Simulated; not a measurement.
Mg2SnO4 (Fd-3m) from a database structure: a single-point calculation (PBE0). The geometry is the r2SCAN minimum.

The input:
```yaml
crystal:
  lattice:
    - [0.0, 4.2859073689, 4.2859073689]
    - [4.2859073689, 0.0, 4.2859073689]
    - [4.2859073689, 4.2859073689, 0.0]
  atoms:
    - { symbol: Mg, position: [0.625, 0.625, 0.125] }
    - { symbol: Mg, position: [0.625, 0.625, 0.625] }
    - { symbol: Mg, position: [0.125, 0.625, 0.625] }
    - { symbol: Mg, position: [0.625, 0.125, 0.625] }
    - { symbol: Sn, position: [0.25, 0.25, 0.25] }
    - { symbol: Sn, position: [0.0, 0.0, 0.0] }
    - { symbol: O, position: [0.3825746684, 0.8522759949, 0.3825746684] }
    - { symbol: O, position: [0.8522759949, 0.3825746684, 0.3825746684] }
    - { symbol: O, position: [0.3825746684, 0.3825746684, 0.3825746684] }
    - { symbol: O, position: [0.8674253316, 0.8674253316, 0.3977240051] }
    - { symbol: O, position: [0.3825746684, 0.3825746684, 0.8522759949] }
    - { symbol: O, position: [0.8674253316, 0.3977240051, 0.8674253316] }
    - { symbol: O, position: [0.3977240051, 0.8674253316, 0.8674253316] }
    - { symbol: O, position: [0.8674253316, 0.8674253316, 0.8674253316] }
kpoints:
  mp_grid: { grid: [4, 4, 4] }
  band_path:
    path:
      - [0.0, 0.0, 0.0]
      - [0.5, 0.0, 0.5]
      - [0.625, 0.25, 0.625]
      - [0.375, 0.375, 0.75]
      - [0.5, 0.5, 0.5]
      - [0.5, 0.25, 0.75]
      - [-0.041667, 0.0, 0.041667]
    npoints: 1
hamiltonian:
  xc: pbe0
scf:
  occupations: { method: fixed }
  n_extra_bands: 7
output:
  forces: true
  stress: true
  eigenvalues: true
```

It took 110 s on 1 × NVIDIA H100 80GB HBM3 with 2 threads of AMD EPYC 7R13 Processor (Zen 3) (shared host), load about 3.8 per core; peak host memory 3.2 GiB.

Main lines of the log:
```
scf.n_extra_bands = 7 over 58 filled bands (N_el = 116.0): the run solves 65 bands
Functional definition: PBE0
Crystal: 14 atoms, lattice volume = 157.456 Å³
Basis set: ecut = 420 eV, 3119 PW (Γ)
Symmetry: 48 space group operations
Space group: Fd-3m (ITA 227)
k-points: 8 of 64
[warm-up without exact exchange]
SCF 1 stopped early in 3 iterations: F = -24294.427510 eV  dr2 = 4.50e-5
[exact exchange on]
Exchange kernel: α = 0.2500, full range, Wigner–Seitz truncation, v(0) = 16173.5123 eV·Å³, q-mesh 4×4×4
SCF 2 stopped early in 7 iterations: F = -24302.556030 eV  dr2 = 2.90e-6
hybrid outer 1: dexx = +5.540e-2 eV, tail = 3.00e-4 eV
SCF 3 converged in 5 iterations: F = -24302.555836 eV  dr2 = 5.35e-10
hybrid outer 2: dexx = +2.749e-6 eV, tail = 9.92e-8 eV, Δε = 3.11e-3 eV, ΔF = 5.74e-3 eV/Å
SCF 4 converged in 2 iterations: F = -24302.555836 eV  dr2 = 2.04e-10
hybrid outer 3: dexx = +1.258e-9 eV, tail = 5.73e-10 eV, Δε = 3.45e-5 eV, ΔF = 3.64e-5 eV/Å
NSCF: frozen V_eff on 7 k-points
Free energy (F): -24302.555836 eV
Fermi energy:    5.937476 eV
--- Per-component energies (eV) ---
  E_band       = -1721.210143
  E_kinetic    = 2107.222526
  E_local      = -9781.042206
  E_nonlocal   = 693.179748
  E_hartree    = 3923.360650
  E_xc         = -1133.144331
  E_vxc        = -849.874874
  E_exx        = -485.682992
  E_paw        = -10592.098945
  E_vpaw       = -766.070106
  E_ewald      = -9034.574091
  E_core_change = 0.204200
--- Forces (eV/Å), atoms counted from 1 ---
  atom   1  Mg      0.00000      0.00000      0.00000
  atom   2  Mg      0.00000      0.00000      0.00000
  atom   3  Mg      0.00000      0.00000      0.00000
  atom   4  Mg      0.00000      0.00000      0.00000
  atom   5  Sn      0.00000      0.00000      0.00000
  atom   6  Sn      0.00000      0.00000      0.00000
  atom   7  O       0.12639    -0.12639      0.12639
  atom   8  O     -0.12639      0.12639      0.12639
  atom   9  O     -0.12639    -0.12639    -0.12639
  atom  10  O     -0.12639    -0.12639      0.12639
  atom  11  O       0.12639      0.12639    -0.12639
  atom  12  O     -0.12639      0.12639    -0.12639
  atom  13  O       0.12639    -0.12639    -0.12639
  atom  14  O       0.12639      0.12639      0.12639
--- Stress (GPa, compression-positive) ---
       -0.718644       0.000000       0.000000
        0.000000      -0.718644       0.000000
        0.000000       0.000000      -0.718644
  P = ⅓ Tr σ = -0.7186 GPa (-7.186 kbar)
```

bands.tsv, columns around the gap (it counts bands from 0):
```tsv
# k_distance	band_53	band_54	band_55	band_56	band_57	band_58	band_59	band_60	band_61
# fermi_ev = 5.937476
# [0, 0, 0] at k_distance = 0.000000
# [0.5, 0, 0.5] at k_distance = 0.733005
# [0.625, 0.25, 0.625] at k_distance = 0.992162
# [0.375, 0.375, 0.75] at k_distance = 1.441034
# [0.5, 0.5, 0.5] at k_distance = 1.889906
# [0.5, 0.25, 0.75] at k_distance = 2.408219
# [-0.041667, 0, 0.041667] at k_distance = 3.204654
# levels_relative_to = fermi_ev
0.000	-0.442	-0.442	0.000	0.000	0.000	4.487	6.752	8.882	8.882
0.733	-0.813	-0.646	-0.646	-0.418	-0.418	7.109	7.109	9.645	9.645
0.992	-0.770	-0.707	-0.640	-0.631	-0.292	7.066	7.170	9.099	9.624
1.441	-0.770	-0.707	-0.640	-0.631	-0.292	7.066	7.170	9.099	9.624
1.890	-0.788	-0.295	-0.295	-0.293	-0.293	6.509	6.784	9.435	9.435
2.408	-0.927	-0.530	-0.530	-0.524	-0.524	7.175	7.175	9.271	9.271
3.205	-0.458	-0.449	-0.087	-0.014	-0.001	4.576	6.792	8.906	8.908
```
In order the rows are Γ, X, U, K, L, W, K–Γ (0.89).

PBE0 gives a direct gap of 4.49 eV at Γ. The gap is the least over the mesh and the extra points. The mean pressure at these positions is -0.7 GPa, compression counted positive. (The program warns that its thresholds are loose for a hybrid's stress.) The largest force is 0.22 eV/Å.

(Simulation; spin polarisation is off.)

Spin-orbit coupling is left out, which matters wherever the heavy atoms make up the band edges.

The meshes of the hybrids are coarse, so their gaps aren't converged to the digits shown.
